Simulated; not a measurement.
# Will it converge? V₃S

System: V₃S, an experimental structure (space group I-42m); the cell holds 16 atoms. Sizeable forces remain on the atoms, so the positions aren't those of the computed minimum. Source: COD entry 2310928; it may be a high-temperature, high-pressure or metastable form.

```
V S
1.0
    -4.73500    4.73500    2.29450
     4.73500   -4.73500    2.29450
     4.73500    4.73500   -2.29450
V S
12 4
Direct
  0.84320 0.84320 0.18640
  0.15680 0.34320 0.00000
  0.65680 0.65680 0.81360
  0.34320 0.15680 0.00000
  0.45000 0.45000 0.40000
  0.55000 0.95000 0.00000
  0.05000 0.05000 0.60000
  0.95000 0.55000 0.00000
  0.00000 0.35500 0.35500
  0.64500 0.00000 0.64500
  0.00000 0.64500 0.64500
  0.35500 0.00000 0.35500
  0.50000 0.78510 0.28510
  0.21490 0.50000 0.71490
  0.50000 0.21490 0.71490
  0.78510 0.50000 0.28510
```

Site labels below count the atoms in this order, from 1.

Level of theory: DFT, r2SCAN, PAW, plane waves, scalar-relativistic (development build ahead of 0.2.0).

```yaml
plane_wave_cutoff: 500 eV
k_point_mesh: 3×3×2 (Γ-centred)
occupations: Fermi–Dirac smearing, 0.02 eV
spin: collinear, starting moments V1 2.00, V2 2.00, V3 2.00, V4 2.00, V5 2.00, V6 2.00, V7 2.00, V8 2.00, V9 2.00, V10 2.00, V11 2.00, V12 2.00 μB
```

The total moment includes the space between the atomic spheres.

The starting density is a sum of atomic densities. β is the mixing step of the charge; the magnetisation has a step of its own, which the program sets unless it is named.

A small moment in a metal is sensitive to the mesh and the smearing. Only one magnetic start was run, with no search, so the state need not be the lowest.

The mesh has less symmetry than the lattice, which lowers the symmetry of the run.

Default run: converged in 45 iterations, weakly magnetic, site moments V1 0.00, V2 0.00, V3 0.01, V4 0.00, V5 0.09, V6 0.01, V7 0.06, V8 0.01, V9 0.01, V10 0.04, V11 0.04, V12 0.01 μB, total 0.31 μB per cell, no gap on the k-mesh. The search for lower states is off, and runs that name a mixer don't switch to direct minimisation.

Task: What happens with Anderson, β 0.5, backtracking line search (limit 80 iterations)?

Result: Converged in 44 iterations: the same free energy.

Task: Change to linear mixing, β 0.5, no preconditioner (limit 80 iterations). Does it converge, and to what?

Result: Cut off at the time limit after 21 iterations. The residual grows instead of falling: it starts at 1.1e+02 eV and lies around 4e+04 eV in the last third of the run, so the iteration is unstable (each step overshoots).

Task: Change to cutoff 30 eV (limit 80 iterations). Does it converge, and to what?

Result: Input refused. inconsistent input (basis.ecutwfc, kpoints): the smallest per-k basis holds n_pw = 68 plane waves (k-point 6, counted from 0 among those solved) but the deck needs at least 102 band(s) per channel, and no run solves more bands than the smallest per-k basis has plane waves [...]

Task: Rank these settings by the iterations they needed, fewest first.
A. Broyden, β 0.9, history 16, no preconditioner
B. default SCF settings
C. Anderson, β 0.5, backtracking line search

Result: A (42), C (44), B (45).

Cost: 4 of the runs behind this (inputs of 16 atoms; 1 unconverged or failed) lasted 4.5 to 12 min of wall time each, on 2 threads of Arm Neoverse V2. Launch command: `dft run input.yaml --threads 2 --pin off --max-ram 5120MiB --backend cpu --events-out ev --progress --plain --runs-dir out`. The hosts were shared with other jobs.
